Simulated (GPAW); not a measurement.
# TaN (P-6m2) in GPAW: equation of state with r2SCAN

Aim: the equation of state of TaN with r2SCAN.

All numbers are computed with GPAW 26.7.0; they aren't measurements. Logs are shortened: lines on timing, memory, paths and dates and some standing lists are left out, and cuts for length are marked. The log counts tension as positive stress, the text compression.

### 1 Starting point

It takes space group P-6m2 (No. 187, hexagonal). Conventional cell: a = 2.938 Å, b = 2.938 Å, c = 2.883 Å, α = 90.00°, β = 90.00°, γ = 120.00°. Around Ta (site symmetry -6m2) lie 6 N at 2.23 Å. Around N (site symmetry -6m2) lie 6 Ta at 2.23 Å.

### 2 Equation of state, r2SCAN

Input file run.py:

```python
from ase import Atoms
from ase.eos import EquationOfState
from ase.io import Trajectory
from ase.units import GPa
from gpaw import GPAW, PW

atoms = Atoms(['Ta', 'N'],
              cell=[[2.938, 0.0, 0.0],
                    [-1.469, 2.5443826363, 0.0],
                    [0.0, 0.0, 2.883]],
              scaled_positions=[[0.0, 0.0, 0.5],
                                [0.6666666667, 0.3333333333, 0.0]],
              pbc=True)

traj = Trajectory('eos.traj', 'w')
volumes, energies = [], []
for x in [0.94, 0.96, 0.98, 1.0, 1.02, 1.04, 1.06]:
    a = atoms.copy()
    a.set_cell(atoms.cell * x**(1 / 3), scale_atoms=True)
    calc = GPAW(mode=PW(800),
                xc='MGGA_X_R2SCAN+MGGA_C_R2SCAN',
                kpts={'size': (8, 8, 7), 'gamma': True},
                occupations={'name': 'fermi-dirac', 'width': 0.05},
                nbands=19,
                convergence={'density': 1e-05, 'energy': 1e-05},
                maxiter=150,
                txt=f'eos-{x:.2f}.txt')
    a.calc = calc
    energies.append(a.get_potential_energy(force_consistent=True))
    volumes.append(a.get_volume())
    p = -a.get_stress()[:3].mean() / GPa
    calc.write(f'eos-{x:.2f}.gpw')
    traj.write(a)
    print(f'{x:.2f} {volumes[-1]:10.4f} A^3 {energies[-1]:14.6f} eV {p:9.3f} GPa', flush=True)

v0, e0, B = EquationOfState(volumes, energies, eos='birchmurnaghan').fit()
print(f'V0 = {v0:.4f} A^3, E0 = {e0:.6f} eV, B0 = {B / GPa:.2f} GPa')
```

Potentials or basis: GPAW PAW data sets (gpaw-data 1.2.1), pw.

Command:

```console
$ OMP_NUM_THREADS=1 python run.py
```

Log:

```text
__  _  _
 | _ |_)|_||  |
 |__||  | ||/\| - 26.7.0

Input parameters:
  mode=PW(ecut=800.0),
  convergence={'density': 1e-05, 'energy': 1e-05},
  kpts=MonkhorstPack(size=(8, 8, 7), gamma=True),
  maxiter=150,
  nbands=19,
  occupations=Occupations(name='fermi-dirac', width=0.05),
  xc=XC(name='MGGA_X_R2SCAN+MGGA_C_R2SCAN')

Diagonalizing LCAO Hamiltonian
Converting LCAO to pw mode

       Ta

           N

Atoms  # Å, Bohr magnetons
|   | symbol |        x |        y |        z |    initial magnetic moments |
|---|--------|----------|----------|----------|-----------------------------|
| 0 |     Ta | 0.000000 | 0.000000 | 1.412073 | ( 0.0000,  0.0000,  0.0000) |
| 1 |      N | 1.439012 | 0.830814 | 0.000000 | ( 0.0000,  0.0000,  0.0000) |

Unit cell  # Å
| periodic |         x |        y |        z |  lengths |     angles |
|----------|-----------|----------|----------|----------|------------|
|      yes |  2.878024 | 0.000000 | 0.000000 | 2.878024 |  90.000000 |
|      yes | -1.439012 | 2.492442 | 0.000000 | 2.878024 |  90.000000 |
|      yes |  0.000000 | 0.000000 | 2.824147 | 2.824147 | 120.000000 |

Number of symmetries: 12
Symmetry operations  # r_c * U_cc + t_c -> r_c
|    | kind |            matrix            |
|----|------|------------------------------|
|  0 |  σ   |  1, 1, 0,  0,-1, 0,  0, 0, 1 |
|  1 |  C2  |  1, 1, 0,  0,-1, 0,  0, 0,-1 |
|  2 |  E   |  1, 0, 0,  0, 1, 0,  0, 0, 1 |
|  3 |  σ   |  1, 0, 0,  0, 1, 0,  0, 0,-1 |
|  4 |  C3  |  0, 1, 0, -1,-1, 0,  0, 0, 1 |
|  5 |  S3  |  0, 1, 0, -1,-1, 0,  0, 0,-1 |
|  6 |  σ   |  0,-1, 0, -1, 0, 0,  0, 0, 1 |
|  7 |  C2  |  0,-1, 0, -1, 0, 0,  0, 0,-1 |
|  8 |  σ   | -1, 0, 0,  1, 1, 0,  0, 0, 1 |
|  9 |  C2  | -1, 0, 0,  1, 1, 0,  0, 0,-1 |
| 10 |  C3  | -1,-1, 0,  1, 0, 0,  0, 0, 1 |
| 11 |  S3  | -1,-1, 0,  1, 0, 0,  0, 0,-1 |

BZ-sampling:
  Number of BZ points: 448
  Number of IBZ points: 40

  Monkhorst-Pack size: [8, 8, 7]
  Monkhorst-Pack shift: [0.0625, 0.0625, 0.0]

K-points  # in reciprocal-cell coordinates
|     |                                coordinates |     weight |
|-----|--------------------------------------------|------------|
|   0 | (  0.00000000,   0.00000000,   0.00000000) | 0.00223214 |
|   1 | (  0.00000000,   0.00000000,   0.14285714) | 0.00446429 |
|   2 | (  0.00000000,   0.00000000,   0.28571429) | 0.00446429 |
|   3 | (  0.00000000,   0.00000000,   0.42857143) | 0.00446429 |
|   4 | (  0.12500000,   0.00000000,   0.00000000) | 0.01339286 |
|   5 | (  0.12500000,   0.00000000,   0.14285714) | 0.02678571 |
|   6 | (  0.12500000,   0.00000000,   0.28571429) | 0.02678571 |
|   7 | (  0.12500000,   0.00000000,   0.42857143) | 0.02678571 |
|   8 | (  0.25000000,  -0.12500000,   0.00000000) | 0.01339286 |
|   9 | (  0.25000000,  -0.12500000,   0.14285714) | 0.02678571 |
| ... |                                            |            |
|  39 | (  0.50000000,   0.50000000,   0.42857143) | 0.01339286 |

Plane wave coefficients: 1059
Cutoff: 800.0 eV

Spin-components: 1 (collinear spins)
Bands:           19
Projectors:      11
Spin-degeneracy: 2
Datatype:        complex128

Parallelization:
  kpt:    1
  domain: 1
  band:   1

Density:
  Valence electrons: 18.0
  Components: 1
  Grid points: [20 20 20]
  Charge: 0.0  # |e|

Potential:
  Grid points: [20 20 20]

species:
  Ta:
    name:    Tantalum
    Z:       73.0
    valence: 13
    core:    60
    charge:  0.0  # [|e|]
    compensation charges:
      type: gauss
      rc: 0.42  # [Å]
      lmax: 2
    cutoffs:
      filter: 2.36  # [Å]
      core: 3.45  # [Å]
    projectors
    | kind |    occ | energy [eV] | rcut [Å] |
    |------|--------|-------------|----------|
    |   5s |  2.000 |     -72.790 |    1.365 |
    |   6s |  2.000 |      -5.429 |    1.365 |
    |   5p |  6.000 |     -39.427 |    1.349 |
    |   6p |  0.000 |      -1.396 |    1.349 |
    |   5d |  3.000 |      -3.603 |    1.307 |
    |    d |        |      23.609 |    1.307 |

    Using partial waves for Ta as LCAO basis

  N:
    name:    Nitrogen
    Z:       7.0
    valence: 5
    core:    2
    charge:  0.0  # [|e|]
    compensation charges:
      type: gauss
      rc: 0.18  # [Å]
      lmax: 2
    cutoffs:
      filter: 1.11  # [Å]
      core: 0.96  # [Å]
    projectors
    | kind |    occ | energy [eV] | rcut [Å] |
    |------|--------|-------------|----------|
    |   2s |  2.000 |     -18.583 |    0.603 |
    |   2p |  3.000 |      -7.089 |    0.529 |
    |    s |        |       8.629 |    0.603 |
    |    p |        |      20.123 |    0.529 |
    |    d |        |       0.000 |    0.577 |

    Using partial waves for N as LCAO basis

Reference energy: -425654.162905  # eV

eigensolver:
  PPCG
  Converge bands: occupied
  niter=2

density mixing:
  MSR1-Mixer
  Pratt-step length: 0.05
  Maximum mixing coefficient: 0.75
  Old densities: 10
  SVD Regularization: 0.005
  Good broyden scale: 1.0
  Trust region scale: 1.0
  Backstep threshold: 4.0
  History deletion threshold: 6.0
  Fourier metric: weight=20.0, sigma=0.015

occupation numbers:
  Fermi-Dirac:
    width: 0.0500  # eV

poisson solver:
  ecut: 6400.0  # eV

xc functional:
  name: MGGA_X_R2SCAN+MGGA_C_R2SCAN with 2 nearest neighbor stencil

convergence criteria:
[... 6 lines left out ...]
|iter     | |      energy | eigst |  dens |
|---------|-|-------------|-------|-------|
|iter:   1| |  -39.795006 | +0.04 |       |
|iter:   2| |  -35.519393 | -1.57 | -0.97 |
|iter:   3| |  -34.842294 | -1.55 | -1.03 |
|iter:   4| |  -34.912506 | -2.64 | -1.62 |
|iter:   5| |  -34.936161 | -2.97 | -1.87 |
|iter:   6| |  -34.936616 | -4.48 | -2.64 |
|iter:   7| |  -34.936627 | -5.83 | -3.41 |
|iter:   8| |  -34.936629c| -7.09 | -4.06 |
|iter:   9| |  -34.936630c| -7.65c| -4.85 |
|iter:  10| |  -34.936630c| -8.13c| -5.40c|

Converged in 10 steps
Energy contributions relative to reference atoms: (reference = -425654.162905)

Energy contributions:
  Kinetic:          42.756638
  Coulomb:         -40.935800
  Zero:             -0.118609
  External:          0.000000
  Xc:              -36.638650
  Entropy:          -0.000417
  Spinorbit:         0.000000
  ----------------------------
  Free energy:     -34.936838
  Extrapolated:    -34.936630

dipole moment: (-4.592243, -9.218684, -7.009849)  # |e|*Ang

Fermi level: 15.264
Eigenvalues  # (at kpt = [0.000, 0.000, 0.000])
| band index |      eig [eV] | occ [0-2] |
|------------|---------------|-----------|
|          0 |       -54.983 |     2.000 |
|          1 |       -20.811 |     2.000 |
|          2 |       -20.513 |     2.000 |
|          3 |       -20.513 |     2.000 |
|          4 |        -4.053 |     2.000 |
|          5 |        10.064 |     2.000 |
[... 9 lines left out ...]
|         15 |        32.996 |     0.000 |
|         16 |        32.996 |     0.000 |
|        ... |               |           |
|         18 |        40.306 |     0.000 |

No gap
No difference between direct/indirect transitions

Stress tensor  # eV/Ang^3
|         x |         y |         z |
|-----------|-----------|-----------|
| -0.150465 |  0.000000 |  0.000000 |
|  0.000000 | -0.150465 |  0.000000 |
|  0.000000 |  0.000000 | -0.167619 |

# Writing to eos-0.94.gpw (mode='')
```

It took 3.3 min on 1 thread of Arm Neoverse V2, shared host; peak memory 0.84 GiB.

Results:

| Quantity | Value |
| --- | --- |
| Equilibrium volume | 10.80 Å³/atom (rough: see the caveat) |
| Bulk modulus at fixed shape and positions | 352 GPa (rough) |

Energy against volume, from the lowest point:
```csv
volume (Å³/atom),energy (meV/atom)
10.129,50.39
10.345,22.16
10.560,5.82
10.776,0.00
10.991,3.72
11.207,16.08
11.422,36.21
```

Caveat: the cell was scaled at fixed shape and fractional positions, which overstates the stiffness of a crystal with free parameters, most of all of layers and chains; the PAW data sets were made with another functional, which shifts forces and pressure a little.
